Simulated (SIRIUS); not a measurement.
Here is a SIRIUS 7.10.0 calculation.

Contents of sirius.json:

```json
{
  "control": {
    "processing_unit": "cpu",
    "verbosity": 2,
    "num_bands_to_print": 20,
    "print_forces": true,
    "print_stress": true
  },
  "parameters": {
    "electronic_structure_method": "pseudopotential",
    "xc_functionals": ["XC_GGA_X_PBE", "XC_GGA_C_PBE"],
    "gk_cutoff": 9.2,
    "pw_cutoff": 18.4,
    "ngridk": [10, 10, 6],
    "shiftk": [0, 0, 0],
    "smearing": "fermi_dirac",
    "smearing_width": 0.0018374661,
    "num_bands": 20,
    "num_mag_dims": 0,
    "num_dft_iter": 100,
    "energy_tol": 1e-08,
    "density_tol": 1e-06
  },
  "iterative_solver": {
    "type": "davidson",
    "min_tolerance": 1e-09,
    "tolerance_scale": [0.1, 0.25]
  },
  "mixer": {
    "type": "anderson",
    "beta": 0.7,
    "max_history": 8
  },
  "settings": {
    "tol_ne": 1e-10,
    "pseudo_grid_cutoff": 6.5
  },
  "unit_cell": {
    "lattice_vectors": [
      [3.085687830762, -4.341631881841, 0.0],
      [3.085687830762, 4.341631881841, 0.0],
      [0.0, 0.0, 8.851720356602]
    ],
    "atom_coordinate_units": "lattice",
    "atom_types": ["Ti", "Ta"],
    "atom_files": {
      "Ta": "Ta.json",
      "Ti": "Ti.json"
    },
    "atoms": {
      "Ti": [
        [0.55169447, 0.56827446, 0.50972656]
      ],
      "Ta": [
        [0.94830553, 0.93172554, 0.99027344]
      ]
    }
  }
}
```

Potentials or basis: PseudoDojo 0.4.1 PBE standard (scalar relativistic).

The run is started by

```console
$ upf_to_json Ta.upf
$ upf_to_json Ti.upf
$ OMP_NUM_THREADS=1 sirius.scf --input=sirius.json --output=out.json --task=0
```

Q: Estimate the largest force.

A: 1.345 eV/Å.

Q: What does it give for the pressure?

A: 2.4 GPa.

Q: What does it give for the band gap on the k mesh?

A: None (metal or under the smearing width).

Forces in eV/Å, atoms in the order of the input:
```
Ti  -1.233  0.026 -0.537
Ta   1.233 -0.026  0.537
```

Caveat: forces of over 1 eV/Å show positions far from the minimum, so gaps and moduli don't describe the material at rest. The run has no spin-orbit coupling, so splittings on Ta are missing.

Timing: a run of the PBE single point behind this (2 atoms in its input) took 7.8 min on one thread of Arm Neoverse V1. The host was shared with other jobs.
